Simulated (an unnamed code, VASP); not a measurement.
# Cross-check of InAs between VASP and the unnamed code, part 2 of 2

Aim: how closely do two programs agree when they are given the same cell, functional and k mesh? The cell is taken from a series of runs on this material, whose earlier steps may have relaxed, scaled, displaced or heated it; both programs get it as it stands.

VASP 6.6.1 and the unnamed code.

So far: The structure; VASP: zone-centre phonons, LDA.

## (2) VASP: zone-centre phonons, LDA (continued)

Level of this step: LDA; plane waves and PAW (As, In_d) (VASP).

Numbers of over 12 decimals in the logs are rounded to 6 here.

OUTCAR, selected parts (step 2):

```text
ion  position               nearest neighbor table
   1  0.747  0.747  0.747-   2 2.62   2 2.67   2 2.67   2 2.67
   2  0.003  0.003  0.003-   1 2.62   1 2.67   1 2.67   1 2.67

  LATTYP: Found a trigonal (rhomboedric) cell.
 ALAT       =     4.2525522290
 COS(alpha) =     0.4571187186

 Subroutine GETGRP returns: Found  6 space group operations
 (whereof  6 operations were pure point group operations)

The static configuration has the point symmetry C_3v.

   k-points           NKPTS =   1728   k-points in BZ     NKDIM =   1728   number of bands    NBANDS=     15

   dimension x,y,z NGX =    32 NGY =   32 NGZ =   32
   dimension x,y,z NGXF=    64 NGYF=   64 NGZF=   64

   ENCUT  =  500.0 eV  36.75 Ry    6.06 a.u.   7.75  7.75  7.75*2*pi/ulx,y,z

   NELECT =      18.0000    total number of electrons

 k-points in reciprocal lattice and weights: Points of the shifted mesh
   0.04166667  0.04166667  0.04166667       0.001
   0.04166667  0.04166667  0.12500000       0.001
   0.04166667  0.04166667  0.20833333       0.001
   0.04166667  0.04166667  0.29166667       0.001
   0.04166667  0.04166667  0.37500000       0.001
   0.04166667  0.04166667  0.45833333       0.001
   0.04166667  0.04166667  0.54166667       0.001
   0.04166667  0.04166667  0.62500000       0.001
   0.04166667  0.04166667  0.70833333       0.001
[...]
0.95833333  0.95833333  0.87500000       0.001
   0.95833333  0.95833333  0.95833333       0.001

 average (electrostatic) potential at core
       1 -53.5253       2 -96.5056

  Total       -0.9985868     -0.9985868     -0.9985868      0.5211830      0.5211830      0.5211830
  in kB      -27.6977607    -27.6977607    -27.6977607     14.4560302     14.4560302     14.4560302
  external PRESSURE =     -27.6977607 kB  Pullay stress =       0.0000000 kB

  energy-cutoff  :      500.00
  volume of cell :       57.76
      direct lattice vectors                 reciprocal lattice vectors
    -0.127647243  3.005653560  3.005653560    -0.156114087  0.163038163  0.163038163
     3.005653560 -0.127647243  3.005653560     0.163038163 -0.156114087  0.163038163
     3.005653560  3.005653560 -0.127647243     0.163038163  0.163038163 -0.156114087

 POSITION                                       TOTAL-FORCE (eV/Angst)
 -----------------------------------------------------------------------------------
      4.39272      4.39272      4.39272        -0.002030     -0.002030     -0.002030
      0.02002      0.02002      0.02002         0.002030      0.002030      0.002030
 -----------------------------------------------------------------------------------
    total drift:                               -0.000107     -0.000107     -0.000107

 Eigenvectors and eigenvalues of the dynamical matrix
 ----------------------------------------------------

   1 f  =    6.259766 THz    39.331271 2PiTHz  208.803326 cm-1    25.888301 meV
             X         Y         Z           dx          dy          dz
      4.392721  4.392721  4.392721    -0.449212   -0.449212   -0.449212
      0.020024  0.020024  0.020024     0.362687    0.362687    0.362687

   2 f  =    5.838181 THz    36.682374 2PiTHz  194.740760 cm-1    24.144766 meV
             X         Y         Z           dx          dy          dz
      4.392721  4.392721  4.392721    -0.572035    0.525029    0.047005
      0.020024  0.020024  0.020024     0.462128   -0.424154   -0.037974

   3 f  =    5.838181 THz    36.682374 2PiTHz  194.740760 cm-1    24.144766 meV
             X         Y         Z           dx          dy          dz
      4.392721  4.392721  4.392721     0.275987    0.357403   -0.633390
      0.020024  0.020024  0.020024    -0.222961   -0.288734    0.511695

   4 f/i=    0.000290 THz     0.001821 2PiTHz    0.009668 cm-1     0.001199 meV
             X         Y         Z           dx          dy          dz
      4.392721  4.392721  4.392721     0.306801    0.202774   -0.509575
      0.020024  0.020024  0.020024     0.379766    0.250999   -0.630766

   5 f/i=    0.000290 THz     0.001821 2PiTHz    0.009668 cm-1     0.001199 meV
             X         Y         Z           dx          dy          dz
      4.392721  4.392721  4.392721     0.411275   -0.471335    0.060060
      0.020024  0.020024  0.020024     0.509087   -0.583431    0.074344

   6 f/i=    0.001513 THz     0.009505 2PiTHz    0.050460 cm-1     0.006256 meV
             X         Y         Z           dx          dy          dz
      4.392721  4.392721  4.392721     0.362687    0.362687    0.362687
      0.020024  0.020024  0.020024     0.449212    0.449212    0.449212

 ELASTIC MODULI CONTR FROM IONIC RELAXATION (kBar)
 Direction    XX          YY          ZZ          XY          YZ          ZX
 --------------------------------------------------------------------------------
 XX          -7.6258     -7.1572     -7.1572    -21.9254    -28.7161    -20.3771
 YY          -7.1572     -7.6258     -7.1572    -20.3771    -21.9254    -28.7161
 ZZ          -7.1572     -7.1572     -7.6258    -28.7161    -20.3771    -21.9254
 XY         -21.9254    -20.3771    -28.7161   -160.6049    -34.6375    -34.6375
 YZ         -28.7161    -21.9254    -20.3771    -34.6375   -160.6049    -34.6375
 ZX         -20.3771    -28.7161    -21.9254    -34.6375    -34.6375   -160.6049
 --------------------------------------------------------------------------------
```

## (3) the unnamed code: zone-centre phonons, LDA

The unnamed code runs on its PAW soft_1 files.

The same cell, functional (in two slightly different forms), mesh and smearing now go to the unnamed code, which takes its cutoff from its data sets.

input.yaml reads:

```yaml
crystal:
  lattice:
    - [-0.1276472429, 3.0056535597, 3.0056535597]
    - [3.0056535597, -0.1276472429, 3.0056535597]
    - [3.0056535597, 3.0056535597, -0.1276472429]
  atoms:
    - { symbol: As, position: [0.7465967193, 0.7465967193, 0.7465967193] }
    - { symbol: In, position: [0.0034032807, 0.0034032807, 0.0034032807] }
kpoints:
  mp_grid: { grid: [12, 12, 12], shift: [0.5, 0.5, 0.5] }
hamiltonian:
  xc: lda
  pseudopotentials: { kind: paw, paw: { folder: soft_1 }, xc_functional: pbe }
scf:
  occupations: { method: gaussian, width: 0.015 }
output:
  eigenvalues: true
phonons:
  method: dfpt
```

Launch:

```sh
> dft run input.yaml --threads 4 --pin off --max-ram 10240MiB --backend cpu --events-out ev --progress --plain --runs-dir out
```

The log of the run:

```text
Engine: dft, aarch64-unknown-linux-gnu
Pseudopotentials: kind: paw
Pseudopotential: As, paw, valence charge 15, recommended cutoff 420 eV (normal), soft_1/As.paw
Pseudopotential: In, paw, valence charge 13, recommended cutoff 420 eV (normal), soft_1/In.paw
Functional definition: SPW92
  exchange = slater_x
  correlation = pw_c
Crystal: 2 atoms, lattice volume = 57.763 Å³
Basis set: ecut = 420 eV, 1145 PW (Γ), exchange–correlation on 60×60×60 points (8 copies of the dense FFT grid, shifted against one another)
Bands: 18, of which v1, the nominal top of the filled ones, is band 14 counted from 1 (13 counted from 0)
Symmetry: 6 space group operations
k-points: 468 of 1728 (irreducible under 2 space group operations, time reversal used)
Non-local potential: As, projectors of the file, l = 0: 2, l = 1: 2, l = 2: 3, l = 3: 1
Non-local potential: In, projectors of the file, l = 0: 2, l = 1: 2, l = 2: 2, l = 3: 1
PAW form: soft (Blöchl's): semilocal exchange-correlation on the pseudo side does not see the compensation charge
PAW frozen core: As, regenerated for the run's functional, and the local potential with it (the file was generated under x = pbe(κ = 0.804, μ = 0.219515), c = pbe(β = 0.066725))
PAW frozen core: In, regenerated for the run's functional, and the local potential with it (the file was generated under x = pbe(κ = 0.804, μ = 0.219515), c = pbe(β = 0.066725))
PAW one-centre angular grid: As, 590 points (default); XC on 64 Gauss nodes
PAW one-centre angular grid: In, 590 points (default); XC on 64 Gauss nodes
Initial density: superposition of atomic densities (chi_scale 0.1, normalization cell, long waves kept (reshape's long-wave potential 0.00 eV rms))
Initial wavefunctions: pseudopotential atomic-orbital guess
Functional: x = slater, c = lda
SCF iter   1: F=—  HF=-10231.359755 eV  |F-HF|=—  |Δ(HF+E_count)|=         —  Δρ=2.62e-2  dr2=3.54e-1  ethr=3.10e-3  ⟨swp⟩=6.0  Hψ=42189  notcnv=0
preconditioner: auto → none  [insulator: Δε(μ)=0.355 eV  Ē_g=14.461 eV  σ=0.015 eV  W_gap=1.00  n_scr=14 (ndim 8)  ℏωp=20.7 eV  f_vac=0.015  D(μ)=0.00/eV (n_scr^D=0)  ε∞_Penn≈3.1]
SCF iter   2: F=—  HF=-10231.258108 eV  |F-HF|=—  |Δ(HF+E_count)|=   1.02e-1  Δρ=1.17e-2  dr2=5.97e-2  ethr=1.27e-3  ⟨swp⟩=2.0  Hψ=14040  notcnv=0
SCF iter   3: F=—  HF=-10231.243395 eV  |F-HF|=—  |Δ(HF+E_count)|=   1.47e-2  Δρ=2.34e-3  dr2=7.26e-3  ethr=2.13e-4  ⟨swp⟩=3.2  Hψ=15102  notcnv=0
SCF iter   4: F=—  HF=-10231.240612 eV  |F-HF|=—  |Δ(HF+E_count)|=   2.78e-3  Δρ=6.25e-4  dr2=1.24e-4  ethr=2.59e-5  ⟨swp⟩=4.0  Hψ=18555  notcnv=0
SCF iter   5: F=—  HF=-10231.240621 eV  |F-HF|=—  |Δ(HF+E_count)|=   9.54e-6  Δρ=1.92e-4  dr2=7.63e-6  ethr=4.45e-7  ⟨swp⟩=3.0  Hψ=16764  notcnv=0
SCF iter   6: F=—  HF=-10231.240629 eV  |F-HF|=—  |Δ(HF+E_count)|=   7.35e-6  Δρ=3.12e-5  dr2=6.09e-7  ethr=2.73e-8  ⟨swp⟩=2.7  Hψ=14631  notcnv=0
SCF iter   7: F=—  HF=-10231.240628 eV  |F-HF|=—  |Δ(HF+E_count)|=   7.47e-7  Δρ=5.16e-6  dr2=1.19e-8  ethr=2.18e-9  ⟨swp⟩=2.0  Hψ=12632  notcnv=0
SCF iter   8: F=—  HF=-10231.240628 eV  |F-HF|=—  |Δ(HF+E_count)|=   5.82e-9  Δρ=6.34e-7  dr2=8.80e-11  ethr=4.24e-11  ⟨swp⟩=2.0  Hψ=14686  notcnv=0
SCF iter   9: F=-10231.240628 eV  HF=-10231.240628 eV  |F-HF|=5.46e-12  |Δ(HF+E_count)|=  2.18e-11  Δρ=1.36e-7  dr2=7.73e-12  ethr=1.00e-12  ⟨swp⟩=6.0  Hψ=37980  notcnv=0
SCF 1 converged in 9 iterations: F = -10231.240628 eV  dr2 = 7.73e-12
  greatest PAW one-centre occupation: 0.999 electrons in one spin orbital (limit 2), on the As atom at site 0 (counted from 0), in its partial waves of l = 2
DFPT response loops at Γ: preconditioner auto → Resta (q_TF=auto, 2.418 Å⁻¹)  ε∞=17.7 (no band partly filled); β = 1.00, the filter's whole step (`scf.mixing.beta` (0.50) is not read by the response loops at its default; to damp them type it under 1.00, their step now; it binds the ground state too); Broyden in place of MSR1
SCF converged after 9 iterations
Free energy (F): -10231.240628 eV
Harris-Foulkes:  -10231.240628 eV  (|F-HF|=5.46e-12)
Internal energy: -10231.240628 eV  (E = F + TS)
E sigma→0 (E₀):  -10231.240628 eV
Fermi energy:    6.936958 eV
--- Per-component energies (eV) ---
  E_band       = -340.698079
  E_kinetic    = 316.852921
  E_local      = -3543.378545  (includes V_loc(G=0)·N_el)
  E_nonlocal   = -59.533441
  E_hartree    = 1753.038775
  E_xc         = -211.609554
  E_vxc        = -163.739860  (∫ρ·V_xc dr)
  E_paw        = -6001.648682  (= ΣΔE_a)
  E_vpaw       = -396.976889  (= ΣTr[D̂ρ^β])
  E_aug_tail   = 0.000079  (compensation charges beyond the density's cutoff)
  E_ewald      = -2487.321945
  E_core_change = 2.359764  (= ΣΔE_core)
  E_smearing   = -0.000000  (= −TS)
  E_closure    = -0.000000  (closes the sum)
  Σ components = -10231.240628   (vs F -10231.240628, Δ=0.00e0)
--- Band table (eV; the first three rows and the last of 468) ---
  k-point 0: bands = [... 10 lower, -4.8460, 5.8523, 6.6574, 6.6574, 7.1655, 10.4634, 10.4634, 11.0409]
  k-point 1: bands = [... 10 lower, -4.7569, 5.0169, 6.6258, 6.6515, 7.5269, 10.5336, 10.5487, 11.2339]
  k-point 2: bands = [... 10 lower, -4.5496, 3.8918, 6.4618, 6.4637, 7.8588, 10.7204, 10.8386, 11.6938]
  k-point 467: bands = [... 10 lower, -3.5746, 1.1468, 5.8061, 5.8865, 7.8133, 11.4705, 11.4834, 13.5113]
--- Phonons (Γ-DFPT): 2 representative perturbations + reference, on 468 of 1728 k-points (Σ response iterations 6) ---
  k mesh reduced under 2 symmetry operations, with k and −k counted as one. Each operation leaves every solved perturbation unchanged. A smaller set is not used because it would not reduce the number of displacements times k-points to solve
  ASR residual: 1.470e-4 → 0.000e0 eV/Å²; symmetrization residual: 1.711e-5 eV/Å²
  ASR residual per site (eV/Å²): 7.54e-5 1.47e-4
  Γ frequencies (cm⁻¹): 0.00 0.00 0.00 193.84 193.84 208.12
  non-analytic LO–TO correction: not included (Born effective charges unavailable; polar crystals: no LO–TO splitting at Γ)
```

Run time: 46 s. Hardware: 4 threads of Arm Neoverse V1, shared host; peak memory 1.5 GiB.

## (4) Comparison

Known differences besides the potentials themselves: the data sets hold 28 valence electrons in the unnamed code (on its PAW soft_1 files) and 18 in VASP; the cutoff is 420 eV in the unnamed code and 500 eV in VASP; VASP's log shows a relativistic correction to its local exchange, the unnamed code's none. Total energies have different zeros and are not compared.

Compared:

| quantity | unnamed code | VASP | difference |
| --- | --- | --- | --- |
| optical mode 1 to 2 (cm⁻¹) | 193.8 | 194.7 | -0.46 % |
| optical mode 3 (cm⁻¹) | 208.1 | 208.8 | -0.33 % |

Modes are paired by rising frequency, not by their patterns, so a pair may set unlike modes beside each other; they are those without the splitting of longitudinal modes.

## (5) Summary of results

```json
{
 "r.m.s. difference of the optical zone-centre modes, each program's sorted by frequency (zone-centre phonons, LDA)": "0.83 cm⁻¹"
}
```

In words: The r.m.s. difference of the optical zone-centre modes, each program's sorted by frequency is 0.83 cm⁻¹ (zone-centre phonons, LDA). The data sets hold unlike numbers of valence electrons (28 in the unnamed code and 18 in VASP), so part of the differences may come from the potentials. How closely two codes agree says nothing of how well the functional describes the real material.

[Lines on the potential files, build, host, timing and source positions are cut from VASP's logs without a mark.]

[Logs are printed without paths, hosts, clocks, repeated set-up lines and the standing remarks that a program may print on its own settings, such as how far it seeks lower states.]

[Hosts, paths, dates, database ids (printed as entryN), source tags and the programs' standing remarks are cut or masked in the printed files.]

[VASP runs that did not converge can be left out without a line of their own.]
